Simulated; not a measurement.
## P: the effect of target pressure

The system is P.

```
P
1.0
     1.64774   -5.46504    0.00000
     1.64774    5.46504    0.00000
     0.00000    0.00000    4.54364
P
4
Cartesian
  1.6477 -4.4173 2.6754
  1.6477 4.4173 1.8683
  1.6477 -1.0477 0.4035
  1.6477 1.0477 4.1401
```

Alike in all runs:

| Quantity | Value |
| --- | --- |
| Program | unnamed code |
| Task | relaxation of cell and atoms |
| Functional | PBE |
| Potentials or basis | built-in PAW |
| Cutoff | 420 eV (not typed: the program's choice for these potentials) |
| k mesh | 8 × 8 × 6 |
| Occupations | fermi-dirac, width 0.05 eV |
| Spin | no spin polarisation |

Each run relaxes the cell or the atoms first.

Task: One run gave: relaxed volume 18.73 Å³/atom. Which target pressure did it use?
A. 30 GPa
B. 0 GPa
C. 2 GPa
D. 10 GPa
E. 20 GPa

Result: C.

| target pressure | relaxed volume (Å³/atom) |
| --- | --- |
| 0 GPa | 21.25 |
| 2 GPa | 18.73 |
| 5 GPa | 16.87 |
| 10 GPa | 15.26 |
| 20 GPa | 13.64 |
| 30 GPa | 12.21 |

Caveats: the plane-wave basis is chosen anew once the cell has moved, so the energies of steps on either side of that aren't comparable; the volume moved by over 15 % (some runs).

Cost: 6 timed runs behind this (PBE cell relaxation; inputs of 4 atoms) needed 19 to 52 s of wall time each (median 28 s), on 2 threads of Arm Neoverse V2. Launch command: `dft run input.yaml --threads 2 --pin off --max-ram 5632MiB --backend cpu --events-out ev --progress --plain --runs-dir out`. The hosts were shared, so the times are rough. The program was a development build.
